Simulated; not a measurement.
**Checking a converged run of ThCo₅**

We look at ThCo₅: an experimental structure (space group P6/mmm), with 6 atoms per cell. Source: COD entry 1524305; it may be a high-temperature, high-pressure or metastable form.

Theory: development build ahead of 0.2.0, DFT, PBE, PAW, plane waves, scalar-relativistic.

```yaml
crystal:
  lattice:
    - [4.99899957, 0.0, 0.0]
    - [-2.49949978, 4.32926062, 0.0]
    - [0.0, 0.0, 4.0015]
  atoms:
    - { symbol: Co, position: [0.5, 0.0, 0.5], spin: 3.0 }
    - { symbol: Co, position: [0.5, 0.5, 0.5], spin: 3.0 }
    - { symbol: Co, position: [0.0, 0.5, 0.5], spin: 3.0 }
    - { symbol: Co, position: [0.33333333, 0.66666667, 0.0], spin: 3.0 }
    - { symbol: Co, position: [0.66666667, 0.33333333, 0.0], spin: 3.0 }
    - { symbol: Th, position: [0.0, 0.0, 0.0] }
  symmetry: { detect: false, time_reversal: true }
magnetization:
  spin_polarized: true
hamiltonian:
  xc: pbe
  pseudopotentials: { kind: paw }
basis:
  ecutwfc: 420
kpoints:
  mp_grid: { grid: [6, 6, 6] }
scf:
  occupations: { method: fermi_dirac, width: 0.05 }
  lower_state_search: "off"
output:
  forces: true
  stress: true
```

The run was started with:
```sh
dft run input.yaml --threads 2 --pin off --max-ram 5120MiB --backend cpu --events-out ev --progress --plain --runs-dir out
```

Wall time and machine: 5.4 min on 2 threads of Arm Neoverse N1 (shared host), peak memory 1.1 GiB.

The end of the output:

```
SCF converged after 28 iterations
an eigenvalue changed by more than its tolerance at an iteration that met the thresholds in force, so the SCF went on 2 times, its first undamped step at iteration 26: the last check found none over its tolerance
Magnetization: 6.2415 μB (51.6207 up, 45.3793 down)
Absolute magnetization: 7.8989 μB (∫|ρ↑−ρ↓|, with the PAW one-centre terms)
Spin contamination: 0.3013 ħ² per cell (⟨S²⟩ above its minimum at these occupations)
Per-site moments (μB) at R_I (Å): [(1.4572, 1.0175), (1.4572, 1.0175), (1.4572, 1.0175), (1.3391, 1.0175), (1.3392, 1.0175), (-0.2101, 1.1905)]
Free energy (F): -38865.262813 eV
Harris-Foulkes:  -38865.262813 eV  (|F-HF|=5.31e-8)
Internal energy: -38865.185731 eV  (E = F + TS)
E sigma→0 (E₀):  -38865.224272 eV
Entropy (-TS):   -0.077082 eV (-12.847 meV/atom)
Fermi energy:    17.367938 eV
--- Forces (eV/Å), atoms counted from 1 ---
  atom   1  Co     0.00000002    -0.00000686     0.00000000
  atom   2  Co    -0.00000594     0.00000344     0.00000001
  atom   3  Co     0.00000593     0.00000341     0.00000000
  atom   4  Co    -0.00001512     0.00000560    -0.00000001
  atom   5  Co     0.00001515    -0.00000558     0.00000001
  atom   6  Th    -0.00000004    -0.00000001    -0.00000001
--- Stress (GPa, compression-positive) ---
       -3.084794       0.000206       0.000000
        0.000206      -3.084628      -0.000000
        0.000000      -0.000000      -1.654877
  P = ⅓ Tr σ = -2.6081 GPa (-26.081 kbar)
```

Site moments are taken inside atomic spheres and don't add up to the total.

Q: The run converged. Is this the lowest state of the cell, and if not, what lies lower and how is it reached?

A: As far as the runs go, yes: it is the lowest of 2 states reached by 13 converged runs, and the next lies 75.9 meV/atom higher (non-magnetic, no gap on the k-mesh). That doesn't prove a ground state. Only collinear orders within this cell were tried; the true ground state may need a larger cell. Sign patterns typed on Co1 Co2 Co3 Co4 Co5: +++++, +++--, 00+00; other orders that fit weren't typed.
